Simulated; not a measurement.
**Sb, A7 rhombohedral: geometry optimisation**

All numbers below come from an electronic-structure code, DFT, RPBE, plane waves (420 eV) with PAW, scalar-relativistic. (PAW data from PBE, frozen cores regenerated.)

k-point mesh 9×9×9, Fermi-Dirac smearing 0.1 eV, no spin polarisation. Cell and atoms relax.

Starting structure:

```yaml
crystal:
  lattice:
    - [2.1540983456, 1.2436692597, 3.7580152782]
    - [-2.1540983456, 1.2436692597, 3.7580152782]
    - [0.0, -2.4873385193, 3.7580152782]
  atoms:
    - { symbol: Sb, position: [0.233, 0.233, 0.233] }
    - { symbol: Sb, position: [0.767, 0.767, 0.767] }
hamiltonian:
  xc: rpbe
  pseudopotentials:
    kind: paw
    paw:
      Sb: "pseudopotentials/Sb.paw"
basis:
  ecutwfc: 420
  fft_grid_basis: typed
kpoints:
  mp_grid: { grid: [9, 9, 9], shift: [0, 0, 0] }
magnetization:
  spin_polarized: false
scf:
  occupations: { method: fermi_dirac, width: 0.1 }
relax:
  max_steps: 60
  f_tol: 0.01
  cell: {}
```

Problem. The pressure at the start is 4.2 GPa. By how much does the volume change?

Solution. From 30.20 to 33.38 Å³ per atom, 10.5 %. The final cell has a = 4.400 Å, c = 11.948 Å (c/a = 2.716).

Problem. How much energy does the relaxation gain?

Solution. 32.6 meV per atom.

Time and hardware: the RPBE relaxation behind this (2 atoms in its input) needed 9.4 s on 4 threads (processor not recorded). The program was a development build.
